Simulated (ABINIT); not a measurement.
BaRuO3:

```xyz
5
Lattice="4.0637 0.0000 0.0000 0.0000 4.0637 0.0000 0.0000 0.0000 4.0637" Properties=species:S:1:pos:R:3 pbc="T T T"
Ba    0.0000    0.0000    0.0000
Ru    2.0318    2.0318    2.0318
O     0.0000    2.0318    2.0318
O     2.0318    0.0000    2.0318
O     2.0318    2.0318    0.0000
```

The cell is a database's computed one.

Base run:

```yaml
Program: ABINIT 10.8.3 (patched build)
Functional: PBEsol
Potentials_or_basis: PseudoDojo NC SR PBEsol v0.4.1 standard
Cutoff: 1034 eV
k_mesh: 5 × 5 × 5
Occupations: fermi-dirac, width 0.05 eV
Spin: no spin polarisation
```

Its results: pressure -10.4 GPa.

Task: The run is repeated on the same cell with these changes: k mesh from 5 × 5 × 5 to 8 × 8 × 8, shifted. What comes out?

Result: Pressure -11.3 GPa.

Caveats: this set's barium file shifts pressures by 1 GPa against other sets; this release of the barium file is off.

Run times: of two timed runs behind this (inputs of 5 atoms), the shorter took 61 s of wall time and the longer 6.9 min, on one thread of Arm Neoverse V1. For example: PBEsol single point, 61 s. The hosts were shared with other jobs, which can slow a run.
